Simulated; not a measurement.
## Piezoelectric response of CaTlCl$_{3}$ in the Cm structure, calculated with an electronic-structure code

Space group Cm (No. 8), 5 atoms in the cell of the first input below: a = 5.348 Å, b = 5.348 Å, c = 5.351 Å, α = 91.58°, β = 91.58°, γ = 88.53°.

The structure comes from the Materials Project database of computed cells (whether it is a measured phase wasn't checked), relaxed without spin–orbit coupling to zero pressure (pressure 0.0 GPa with this functional, without spin–orbit coupling). Functional: PBEsol.

Input:

```yaml
crystal:
  lattice:
    - [3.828914752, -3.7323886119, -0.0724390731]
    - [3.828914752, 3.7323886119, -0.0724390731]
    - [-0.1042135363, 0.0, 5.3496103011]
  atoms:
    - { symbol: Ca, position: [0.4965400217, 0.4965400217, 0.5193499143] }
    - { symbol: Cl, position: [-0.0057460055, 0.4750736861, 0.5418715309] }
    - { symbol: Cl, position: [0.4744167971, 0.4744167971, 0.0217493857] }
    - { symbol: Cl, position: [0.4750736861, -0.0057460055, 0.5418715309] }
    - { symbol: Tl, position: [0.0739985006, 0.0739985006, 0.9396926381] }
basis:
  ecutwfc: 420
  ecutrho_ratio: 4
kpoints:
  mp_grid: { grid: [6, 6, 6] }
hamiltonian:
  xc: pbesol
scf:
  occupations: { method: fixed }
output:
  forces: true
  stress: true
  eigenvalues: true
  polarization: {}
elastic:
  mode: relaxed_ion
  stencil: two_point
```

```bash
dft run input.yaml --threads 8 --pin off --max-ram 15360MiB --backend cpu --events-out ev --progress --plain --runs-dir out
```

Time: 8.6 min on 8 threads of Arm Neoverse V1, on a shared host, peak memory 0.85 GiB.

Elastic constants with relaxed ions (GPa, engineering shears):

```tsv
	xx	yy	zz	yz	xz	xy
xx	32.6	23.5	9.0	0.0	-0.8	0.0
yy	23.5	36.6	7.8	0.0	1.4	0.0
zz	9.0	7.8	49.5	0.0	1.4	0.0
yz	0.0	0.0	0.0	4.7	0.0	1.2
xz	-0.8	1.4	1.4	0.0	6.4	0.0
xy	0.0	0.0	0.0	1.2	0.0	20.7
```

Proper piezoelectric stress tensor e (C/m²):

```
      xx      yy      zz      yz     xz     xy
x  0.759   0.197  -0.167   0.000  0.215  0.000
y  0.000   0.000   0.000  -0.627  0.000  0.647
z  0.538  -0.279  -0.769   0.000  0.267  0.000
```

Signs follow the polarity of the cell as typed: the inverted crystal has all signs reversed.

Task: Which piezoelectric strain constant d is largest in size (symmetry may tie others with it)?

Result: d = e C⁻¹ gives d(y; yz) = -143.2 pC/N. It is large because the crystal is soft to this strain: 1/(C⁻¹) for yz is 4.6 GPa, against 49 GPa for the stiffest diagonal constant.

```json
{"": "x", "xx": "42.5", "yy": "-21.8", "zz": "-8.9", "yz": "0.0", "xz": "45.9", "xy": "0.0"}
{"": "y", "xx": "0.0", "yy": "0.0", "zz": "0.0", "yz": "-143.2", "xz": "0.0", "xy": "39.3"}
{"": "z", "xx": "51.5", "yy": "-38.7", "zz": "-20.5", "yz": "0.0", "xz": "61.4", "xy": "0.0"}
```

Caveats: no phonons were computed, so distortions that enlarge the cell are untested, and the real phase may be another, perhaps a centrosymmetric one without piezoelectricity; no spin-orbit coupling, which matters for these elements.

The largest strain response comes from elastic softness, not from exceptional electromechanical coupling. The stress coefficients e(y; yz) and e(y; xy) are nearly equal in size, -0.627 and 0.647 C/m², yet the corresponding d values are -143.2 and 39.3 pC/N. Conversely, the largest stress coefficient, e(z; zz), gives only -20.5 pC/N.

The geometry explains the contrast. The x and y axes lie diagonal to the pseudocubic Ca–Cl chains, so an xy shear stretches some chains and compresses others, whereas yz and xz shears mainly bend the corner-sharing framework, which costs little energy in an ionic halide perovskite. Tl sits well off the centre of its cage, probably helped by mixing of its 6s lone pair with Cl 3p and Tl 6p states. The yz shear can then turn the polarization out of the mirror plane, which suggests a polarization-rotation contribution to the dominant coefficient. Because that coefficient varies nearly inversely with a small shear stiffness, its magnitude is less secure than the underlying stress response.
